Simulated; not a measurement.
Runs of the program on LuSb. The structure is cubic, space group Fm-3m (No. 225). Conventional cell: a = 6.079 Å, b = 6.079 Å, c = 6.079 Å, α = 90.00°, β = 90.00°, γ = 90.00°. Around Lu (site symmetry m-3m) lie 6 Sb at 3.04 Å. Around Sb (site symmetry m-3m) lie 6 Lu at 3.04 Å. The cell is a database's computed one.

```tsv
task	level	cell	k mesh	atoms under strain	q mesh	points for each segment of the path	gap on the mesh (eV)	pressure (GPa)	relaxed volume (Å³/atom)
elastic constants	LDA	as given	6 × 6 × 6	relaxed	-	-	none	-4.6	-
relaxation of cell and atoms	revPBE+D3(BJ)	relaxed	8 × 8 × 8	-	-	-	none	0.0	(a)
relaxation of cell and atoms	BLYP+D3(BJ)	relaxed	8 × 8 × 8	-	-	-	-	0.0	27.00
relaxation of cell and atoms	BLYP+D4	relaxed	8 × 8 × 8	-	-	-	-	0.0	27.93
relaxation of cell and atoms	RPBE+D4	relaxed	8 × 8 × 8	-	-	-	-	0.0	27.41
relaxation of cell and atoms	revPBE+D4	relaxed	8 × 8 × 8	-	-	-	none	0.0	(b)
phonons	LDA	as given	6 × 6 × 6	-	2 × 2 × 2	8	none	-	-
```

Alike in all rows: potentials or basis built-in PAW; no spin polarisation; cutoff (eV) 420; smearing fermi-dirac 0.05 eV.

Fill in the values left out.

(a) 26.86; (b) 27.50.

Caveats: the PAW data sets come from PBE, with cores solved anew for the run's functional, which leaves a small shift of forces and pressure; the plane-wave basis is chosen anew once the cell has moved, so the energies of steps on either side of that aren't comparable (some runs); pairwise dispersion overbinds metals, which lowers pressure and volume (some runs); the cell is more than 3 GPa from zero pressure, which shifts response properties (some runs); elastic constants of metals need much finer meshes, so these are rough (some runs); some levels weren't fully converged (some runs).

A k mesh can miss the band edges, and the runs leave out spin-orbit coupling on Lu, Sb.

A gap of «none» marks a metal or a gap under the smearing width.

Runs at the PBE level aren't shown here.

Wall time of the runs: BLYP+D4 cell relaxation (2 atoms), 3.4 s; RPBE+D4 cell relaxation (2 atoms), 3.5 s; revPBE+D4 cell relaxation (2 atoms), 4 s; BLYP+D3(BJ) cell relaxation (2 atoms), 4 s; revPBE+D3(BJ) cell relaxation (2 atoms), 4.7 s; LDA elastic-constant run (2 atoms), 5.6 s; LDA phonon run, 22 s. They ran on 2 threads of Intel Xeon Platinum 8488C (Sapphire Rapids). The times give a sense of scale, and aren't a controlled comparison. The hosts were shared with other jobs. The program was a development build.
